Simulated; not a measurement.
Take a crystal in which Sb has been replaced by P on all its sites, with the cell rescaled by a rough guess (in some cases also distorted within its space group) and nothing relaxed:

```
In P
1.0
     0.00000    3.55968    3.55968
     3.55968    0.00000    3.55968
     3.55968    3.55968    0.00000
In P
1 3
Direct
  0.00000 0.00000 0.00000
  0.25000 0.25000 0.25000
  0.75000 0.75000 0.75000
  0.50000 0.50000 0.50000
```

All numbers below come from DFT PBE, scalar-relativistic, plane waves, PAW.

Settings: cutoff 420 eV, Γ-centred mesh 10×10×10 on the computed 4-atom cell, Gaussian smearing of 0.10 eV; no spin polarisation.

(1) What pressure does the cell carry?

(2) Is it a metal on this mesh?

(3) What is its energy against the elements in their standard states?

Answers

(1) The pressure is -11.7 GPa (positive in compression), so the cell would contract.

(2) Yes, a band crosses the Fermi level.

(3) +0.856 eV/atom at this unrelaxed geometry, with the elements in the same functional.

Cost: 3 timed runs behind this took 5.6 to 31 s of wall time each, on one thread (processor not recorded). Among them: PBE single point, 11 s. The program was a development build.
